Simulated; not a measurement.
**RaF2: convergence with the k mesh**

Aim: hold RaF2 and all else fixed and vary the k mesh, to see how far energy and properties move.

Computed with an electronic-structure code (DFT, PBE, all-electron LAPW, scalar-relativistic, unless a step's input says otherwise).

## 1. The system as given

Symmetry: Fm-3m, No. 225, cubic system. The conventional cell has a = 6.368 Å, b = 6.368 Å, c = 6.368 Å, α = 90.00°, β = 90.00°, γ = 90.00°. Ra (site symmetry m-3m) has 8 F at 2.76 Å as nearest neighbours. F (site symmetry -43m) is surrounded by 4 Ra at 2.76 Å.

Coordinates:

```cif
data_structure
_symmetry_space_group_name_H-M 'Fm-3m'
_symmetry_Int_Tables_number 225
_cell_length_a 6.3680
_cell_length_b 6.3680
_cell_length_c 6.3680
_cell_angle_alpha 90.000
_cell_angle_beta 90.000
_cell_angle_gamma 90.000
_cell_volume 258.23
loop_
_atom_site_label
_atom_site_type_symbol
_atom_site_symmetry_multiplicity
_atom_site_Wyckoff_symbol
_atom_site_fract_x
_atom_site_fract_y
_atom_site_fract_z
_atom_site_occupancy
Ra1 Ra 4 a 0.00000 0.00000 0.00000 1
F1 F 8 c 0.25000 0.75000 0.75000 1
```

The file gives the conventional cell by its symmetry; the runs use the cell typed in the input.

The cell comes from a crystallographic database entry that wasn't checked; take it as a given geometry, which may be far from equilibrium.

Atoms are numbered in the order of the input: Ra1, F2, F3.

## 2. With k mesh [2, 2, 2]

input.yaml

```yaml
crystal:
  lattice:
    - [0.0, 3.184, 3.184]
    - [3.184, 0.0, 3.184]
    - [3.184, 3.184, 0.0]
  atoms:
    - { symbol: Ra, position: [0.0, 0.0, 0.0] }
    - { symbol: F, position: [0.25, 0.25, 0.25] }
    - { symbol: F, position: [0.75, 0.75, 0.75] }
kpoints:
  mp_grid: { grid: [2, 2, 2] }
scf:
  occupations: { method: fermi_dirac, width: 0.03 }
hamiltonian:
  xc: pbe
  pseudopotentials: { kind: all_electron, lapw: { basis_error: 0.0005 } }
output:
  forces: true
  stress: true
  eigenvalues: true
```

The run is started by

```bash
dft run input.yaml --threads 1 --pin off --max-ram 4096MiB --backend cpu --events-out ev --progress --plain --runs-dir out
```

Log, cut to the lines that bear on the results:

```text
LAPW: plane waves up to 7.800 Å⁻¹, error target 5.0e-4 eV per atom; small_component_spin mean_spin; F in spheres of 1.273 Å, 7 of its electrons in bands, Dirac shells []; Ra in spheres of 1.484 Å, 42 of its electrons in bands, Dirac shells []
[...]
Pseudopotentials: kind: all_electron
Pseudopotential: Ra, LAPW, valence charge 42, Koelling and Harmon's equation, gaussian nucleus
Pseudopotential: F, LAPW, valence charge 7, Koelling and Harmon's equation, gaussian nucleus
Functional definition: PBE
[...]
Crystal: 3 atoms, lattice volume = 64.558 Å³
Basis set: ecut = 231.81431523363005 eV, 531 PW (Γ), exchange–correlation at level 2
Bands: 34, of which v1, the nominal top of the filled ones, is band 28 counted from 1 (27 counted from 0)
Symmetry: 48 space group operations
Space group: Fm-3m (ITA 225), of the structure as read, at distance tolerance 4.0e-5 Å
k-points: 3 of 8
[...]
SCF iter   1: F=—  HF=-684724.588882 eV  |F-HF|=—  |Δ(HF+E_count)|=         —  Δρ=3.75e-2  dr2=1.42e0  ethr=2.53e-3  ⟨swp⟩=2.0  Hψ=639  notcnv=0
[...]
the basis was enlarged: its passes take 73.4 KiB over the memory plan, 1 of 1 planned eigensolver slots
[...]
SCF iter   8: F=-684722.728924 eV  HF=-684722.728924 eV  |F-HF|=3.14e-9  |Δ(HF+E_count)|=   1.76e-7  Δρ=3.02e-6  dr2=5.63e-9  ethr=7.99e-10  ⟨swp⟩=2.7  Hψ=319  notcnv=0
[...]
SCF converged after 8 iterations
Free energy (F): -684722.728924 eV
[...]
E sigma→0 (E₀):  -684722.728924 eV
Fermi energy:    9.349243 eV
[...]
--- Forces (eV/Å), atoms counted from 1 ---
  atom   1  Ra     0.00000000    -0.00000000     0.00000000
  atom   2  F      0.00000000    -0.00000000     0.00000000
  atom   3  F     -0.00000000     0.00000000    -0.00000000
[...]
--- Stress (GPa, compression-positive) ---
        2.269461       0.000000       0.000000
        0.000000       2.269461      -0.000000
        0.000000      -0.000000       2.269461
  P = ⅓ Tr σ = 2.2695 GPa (22.695 kbar)
--- Band table (eV) ---
[...]
```

Wall time 1.2 s (1 thread of AMD EPYC 9R45 (Zen 5), shared host); peak memory 0.31 GiB.

In short: pressure 2.27 GPa; gap on the k mesh 6.18 eV.

## 3. With k mesh [4, 4, 4]

Changes to input.yaml since step 2:

```diff
@@ -10,3 +10,3 @@
 kpoints:
-  mp_grid: { grid: [2, 2, 2] }
+  mp_grid: { grid: [4, 4, 4] }
 scf:
```

The run is started by

```bash
dft run input.yaml --threads 1 --pin off --max-ram 4096MiB --backend cpu --events-out ev --progress --plain --runs-dir out
```

Log, cut to the lines that bear on the results:

```text
LAPW: plane waves up to 7.800 Å⁻¹, error target 5.0e-4 eV per atom; small_component_spin mean_spin; F in spheres of 1.273 Å, 7 of its electrons in bands, Dirac shells []; Ra in spheres of 1.484 Å, 42 of its electrons in bands, Dirac shells []
[...]
[... 4 set-up lines as earlier in the session ...]
[...]
Crystal: 3 atoms, lattice volume = 64.558 Å³
Basis set: ecut = 231.81431523363005 eV, 531 PW (Γ), exchange–correlation at level 2
Bands: 34, of which v1, the nominal top of the filled ones, is band 28 counted from 1 (27 counted from 0)
[... 2 set-up lines as earlier in the session ...]
k-points: 8 of 64
[...]
SCF iter   1: F=—  HF=-684724.620904 eV  |F-HF|=—  |Δ(HF+E_count)|=         —  Δρ=3.74e-2  dr2=1.41e0  ethr=2.52e-3  ⟨swp⟩=2.0  Hψ=1703  notcnv=0
[...]
the basis was enlarged: its passes take 73.4 KiB over the memory plan, 1 of 1 planned eigensolver slots
[...]
SCF iter   8: F=-684722.785888 eV  HF=-684722.785888 eV  |F-HF|=6.98e-10  |Δ(HF+E_count)|=   2.93e-8  Δρ=2.62e-6  dr2=4.09e-9  ethr=4.89e-10  ⟨swp⟩=3.0  Hψ=871  notcnv=0
[...]
SCF converged after 8 iterations
Free energy (F): -684722.785888 eV
[...]
E sigma→0 (E₀):  -684722.785888 eV
Fermi energy:    9.396526 eV
[...]
--- Forces (eV/Å), atoms counted from 1 ---
  atom   1  Ra     0.00000000    -0.00000000     0.00000000
  atom   2  F     -0.00000000    -0.00000000     0.00000000
  atom   3  F      0.00000000    -0.00000000    -0.00000000
[...]
--- Stress (GPa, compression-positive) ---
        1.822300       0.000000      -0.000000
        0.000000       1.822300       0.000000
       -0.000000       0.000000       1.822300
  P = ⅓ Tr σ = 1.8223 GPa (18.223 kbar)
--- Band table (eV; the first three rows and the last of 8) ---
[...]
```

Wall time 1.9 s (1 thread of AMD EPYC 9R45 (Zen 5), shared host); peak memory 0.33 GiB.

This run gives: pressure 1.82 GPa; gap on the k mesh 6.07 eV.

## 4. With k mesh [6, 6, 6]

Changes to input.yaml since step 3:

```diff
@@ -10,3 +10,3 @@
 kpoints:
-  mp_grid: { grid: [4, 4, 4] }
+  mp_grid: { grid: [6, 6, 6] }
 scf:
```

The run is started by

```bash
dft run input.yaml --threads 1 --pin off --max-ram 4096MiB --backend cpu --events-out ev --progress --plain --runs-dir out
```

Log, cut to the lines that bear on the results:

```text
LAPW: plane waves up to 7.800 Å⁻¹, error target 5.0e-4 eV per atom; small_component_spin mean_spin; F in spheres of 1.273 Å, 7 of its electrons in bands, Dirac shells []; Ra in spheres of 1.484 Å, 42 of its electrons in bands, Dirac shells []
[...]
[... 4 set-up lines as earlier in the session ...]
[...]
Crystal: 3 atoms, lattice volume = 64.558 Å³
Basis set: ecut = 231.81431523363005 eV, 531 PW (Γ), exchange–correlation at level 2
Bands: 34, of which v1, the nominal top of the filled ones, is band 28 counted from 1 (27 counted from 0)
[... 2 set-up lines as earlier in the session ...]
k-points: 16 of 216
[...]
SCF iter   1: F=—  HF=-684724.620919 eV  |F-HF|=—  |Δ(HF+E_count)|=         —  Δρ=3.74e-2  dr2=1.41e0  ethr=2.52e-3  ⟨swp⟩=2.0  Hψ=3400  notcnv=0
[...]
the basis was enlarged: its passes take 73.4 KiB over the memory plan, 1 of 1 planned eigensolver slots
[...]
SCF iter   8: F=-684722.785940 eV  HF=-684722.785940 eV  |F-HF|=1.16e-10  |Δ(HF+E_count)|=   2.84e-8  Δρ=2.61e-6  dr2=4.08e-9  ethr=4.87e-10  ⟨swp⟩=3.0  Hψ=1740  notcnv=0
[...]
SCF converged after 8 iterations
Free energy (F): -684722.785940 eV
[...]
E sigma→0 (E₀):  -684722.785940 eV
Fermi energy:    9.406033 eV
[...]
--- Forces (eV/Å), atoms counted from 1 ---
  atom   1  Ra     0.00000000     0.00000000     0.00000000
  atom   2  F     -0.00000000     0.00000000     0.00000000
  atom   3  F      0.00000000    -0.00000000     0.00000000
[...]
--- Stress (GPa, compression-positive) ---
        1.821796       0.000000       0.000000
        0.000000       1.821796      -0.000000
        0.000000      -0.000000       1.821796
  P = ⅓ Tr σ = 1.8218 GPa (18.218 kbar)
--- Band table (eV; the first three rows and the last of 16) ---
[...]
```

It took 2.9 s on 1 thread of AMD EPYC 9R45 (Zen 5), shared host; peak memory 0.35 GiB.

This run gives: pressure 1.82 GPa; gap on the k mesh 6.10 eV.

## 5. With k mesh [11, 11, 11]

Changes to input.yaml since step 4:

```diff
@@ -10,3 +10,3 @@
 kpoints:
-  mp_grid: { grid: [6, 6, 6] }
+  mp_grid: { grid: [11, 11, 11] }
 scf:
```

The run is started by

```bash
dft run input.yaml --threads 1 --pin off --max-ram 4096MiB --backend cpu --events-out ev --progress --plain --runs-dir out
```

Log:

```text
LAPW: plane waves up to 7.800 Å⁻¹, error target 5.0e-4 eV per atom; small_component_spin mean_spin; F in spheres of 1.273 Å, 7 of its electrons in bands, Dirac shells []; Ra in spheres of 1.484 Å, 42 of its electrons in bands, Dirac shells []
Engine: dft
[... 4 set-up lines as earlier in the session ...]
  parameter kappa = 0.804
  parameter beta = 0.06672455060314922
  exchange = pbe_x(kappa = kappa, mu = beta*pi^2/3)
  correlation = pbe_c(beta = beta)
Crystal: 3 atoms, lattice volume = 64.558 Å³
Basis set: ecut = 231.81431523363005 eV, 531 PW (Γ), exchange–correlation at level 2
Bands: 34, of which v1, the nominal top of the filled ones, is band 28 counted from 1 (27 counted from 0)
[... 2 set-up lines as earlier in the session ...]
k-points: 56 of 1331
Non-local potential: Ra, projectors of the file, none
Non-local potential: F, projectors of the file, none
Initial density: superposition of atomic densities (chi_scale 0.1, normalization cell, long waves kept (reshape's long-wave potential 0.00 eV rms))
Initial wavefunctions: plane waves of lowest kinetic energy (no species holds an atomic orbital)
Functional: x = pbe(κ = 0.804, μ = 0.2195149727645171), c = pbe(β = 0.06672455060314922)
iter 1 solved again at ethr=2.52e-3 eV; its pass at ethr=1.00e-1 eV (dr2=1.41e0 eV) is discarded
SCF iter   1: F=—  HF=-684724.620924 eV  |F-HF|=—  |Δ(HF+E_count)|=         —  Δρ=3.74e-2  dr2=1.41e0  ethr=2.52e-3  ⟨swp⟩=2.0  Hψ=11904  notcnv=0
preconditioner: auto → none  [insulator: Δε(μ)=7.864 eV  Ē_g=18.981 eV  σ=0.030 eV  W_gap=1.00  n_scr=14 (ndim 8)  ℏωp=22.6 eV  f_vac=0.122  D(μ)=0.00/eV (n_scr^D=0)  ε∞_Penn≈2.4]
iter 2 solved again at ethr=1.23e-4 eV; its pass at ethr=2.52e-3 eV (dr2=6.88e-2 eV) is discarded
SCF iter   2: F=—  HF=-684723.252438 eV  |F-HF|=—  |Δ(HF+E_count)|=    1.37e0  Δρ=6.98e-3  dr2=6.88e-2  ethr=1.23e-4  ⟨swp⟩=2.0  Hψ=10477  notcnv=0
SCF iter   3: F=—  HF=-684722.774191 eV  |F-HF|=—  |Δ(HF+E_count)|=   4.78e-1  Δρ=9.21e-3  dr2=9.30e-2  ethr=1.23e-4  ⟨swp⟩=3.0  Hψ=6808  notcnv=0
SCF iter   4: F=—  HF=-684722.788009 eV  |F-HF|=—  |Δ(HF+E_count)|=         —  Δρ=9.25e-4  dr2=1.07e-3  ethr=1.23e-4  ⟨swp⟩=3.0  Hψ=6277  notcnv=0
the basis was enlarged: its passes take 73.4 KiB over the memory plan, 1 of 1 planned eigensolver slots
SCF iter   5: F=—  HF=-684722.786323 eV  |F-HF|=—  |Δ(HF+E_count)|=   1.69e-3  Δρ=4.51e-4  dr2=2.25e-4  ethr=1.91e-6  ⟨swp⟩=2.9  Hψ=6052  notcnv=0
SCF iter   6: F=—  HF=-684722.785963 eV  |F-HF|=—  |Δ(HF+E_count)|=   3.59e-4  Δρ=1.06e-4  dr2=1.05e-5  ethr=4.02e-7  ⟨swp⟩=3.0  Hψ=6232  notcnv=0
SCF iter   7: F=—  HF=-684722.785942 eV  |F-HF|=—  |Δ(HF+E_count)|=   2.16e-5  Δρ=1.80e-5  dr2=2.73e-7  ethr=1.88e-8  ⟨swp⟩=2.9  Hψ=5882  notcnv=0
SCF iter   8: F=-684722.785942 eV  HF=-684722.785942 eV  |F-HF|=6.98e-10  |Δ(HF+E_count)|=   2.84e-8  Δρ=2.61e-6  dr2=4.08e-9  ethr=4.87e-10  ⟨swp⟩=3.0  Hψ=6090  notcnv=0
SCF 1 converged in 8 iterations: F = -684722.785942 eV  dr2 = 4.08e-9
SCF converged after 8 iterations
Free energy (F): -684722.785942 eV
Harris-Foulkes:  -684722.785942 eV  (|F-HF|=6.98e-10)
Internal energy: -684722.785942 eV  (E = F + TS)
E sigma→0 (E₀):  -684722.785942 eV
Fermi energy:    9.432869 eV
--- Per-component energies (eV) ---
  E_band       = -5431.945722
  E_kinetic    = 808960.383385
  E_xc         = -12527.624465
  E_electrostatic = -1481155.544862  (all electrons and nuclei)
  E_smearing   = -0.000000  (= −TS)
  E_closure    = 0.000000  (closes the sum)
  E_atoms      = -684706.453984  (free atoms, spherical and without spin; not in F)
  Σ components = -684722.785942   (vs F -684722.785942, Δ=0.00e0)
  Basis errors (estimates in eV, not in F): energy 1.8e-4 per atom: plane waves 1.6e-4 (8.9e-5 summed), levels above the bands 3.3e-133, relativity 1.8e-8, radial functions 2.2e-5, core shells 1.4e-9; eigenvalues (radial functions only) 1.6e-6; not estimated: angular momenta, meshes, grids; target (lapw.basis_error) 5.0e-4; muffin-tin radii F 1.273 Å, Ra 1.484 Å
--- Forces (eV/Å), atoms counted from 1 ---
  atom   1  Ra     0.00000000    -0.00000000     0.00000000
  atom   2  F      0.00000000     0.00000000    -0.00000000
  atom   3  F      0.00000000     0.00000000    -0.00000000
  max |Σ_I F_I| component: 6.94e-18 eV/Å
--- Stress (GPa, compression-positive) ---
        1.821787       0.000000      -0.000000
        0.000000       1.821787      -0.000000
       -0.000000      -0.000000       1.821787
  P = ⅓ Tr σ = 1.8218 GPa (18.218 kbar)
--- Band table (eV; the first three rows and the last of 56) ---
  k-point 0: bands = ["-255.7280", "-255.7280", "-255.7280", "-255.7263", "-255.7263", "-255.7263", "-255.7239", "-225.1757", "-142.6949", "-142.6949", "-142.6949", "-52.4472", "-52.4472", "-52.4424", "-52.4424", "-52.4424", "-18.4355", "-12.7362", "-12.6828", "-0.0365", "-0.0365", "-0.0365", "4.8771", "4.8771", "4.8771", "6.1550", "6.1550", "6.1550", "12.3904", "16.1273", "16.1273", "18.2375", "18.2375", "18.2375"]
  k-point 1: bands = ["-255.7280", "-255.7280", "-255.7280", "-255.7263", "-255.7263", "-255.7263", "-255.7239", "-225.1757", "-142.6949", "-142.6949", "-142.6949", "-52.4472", "-52.4472", "-52.4424", "-52.4424", "-52.4424", "-18.4273", "-12.7474", "-12.6886", "-0.0670", "-0.0553", "-0.0553", "4.9120", "4.9120", "4.9681", "6.0902", "6.1518", "6.1518", "12.6038", "16.0915", "16.0915", "18.1054", "18.2509", "18.2509"]
  k-point 2: bands = ["-255.7280", "-255.7280", "-255.7280", "-255.7263", "-255.7263", "-255.7263", "-255.7239", "-225.1757", "-142.6949", "-142.6949", "-142.6949", "-52.4472", "-52.4472", "-52.4424", "-52.4424", "-52.4424", "-18.4050", "-12.7765", "-12.7053", "-0.1442", "-0.1047", "-0.1047", "5.0013", "5.0013", "5.2090", "5.9367", "6.1471", "6.1471", "13.1681", "16.0168", "16.0168", "17.7486", "18.3005", "18.3005"]
  k-point 55: bands = ["-255.7280", "-255.7280", "-255.7280", "-255.7263", "-255.7263", "-255.7263", "-255.7239", "-225.1757", "-142.6949", "-142.6949", "-142.6949", "-52.4472", "-52.4472", "-52.4424", "-52.4424", "-52.4423", "-18.2939", "-12.8629", "-12.8435", "-0.5846", "-0.3062", "-0.2163", "5.0357", "5.8384", "5.9429", "5.9575", "6.0676", "6.0777", "13.8655", "16.4376", "16.5945", "16.8661", "19.0333", "19.0491"]
```

Wall time 8.4 s (1 thread of AMD EPYC 9R45 (Zen 5), shared host); peak memory 0.5 GiB.

Read from it: pressure 1.82 GPa; gap on the k mesh 6.08 eV (an odd mesh misses the zone boundary).

## 6. The sweep in one table

```
  k mesh  energy from the last row (meV/atom)  pressure (GPa)  gap on the k mesh (eV)  SCF cycles, all passes   time
   2×2×2                                19.01            2.27                    6.18                       8  1.2 s
   4×4×4                                 0.02            1.82                    6.07                       8  1.9 s
   6×6×6                                 0.00            1.82                    6.10                       8  2.9 s
11×11×11                                 0.00            1.82                    6.08                       8  8.4 s
```

Energies are those extrapolated to zero smearing.

## 7. What came out

| quantity | value |
| --- | --- |
| energy error of the loosest run (LAPW) | 19.0 meV/atom |
| within 1 meV/atom from | k mesh 4×4×4 |
| pressure, lowest to highest (LAPW) | 1.82 to 2.27 GPa |
| gap, lowest to highest (LAPW) | 6.07 to 6.18 eV |

At the loosest setting in the table the energy misses the tightest run by 19.0 meV/atom; from k mesh 4×4×4 on, all lie within 1 meV/atom of it. With a gap the mesh converges fast. The pressure spans 0.45 GPa (LAPW). The tightest run took 8.4 s against 1.2 s for the loosest. Spin-orbit coupling is left out, though the cell holds Ra; in elements this heavy it can shift bands and gaps by tenths of an eV.

The gaps are Kohn-Sham values of a semilocal functional, not quasiparticle or optical gaps. Such gaps usually fall short of the measured ones.
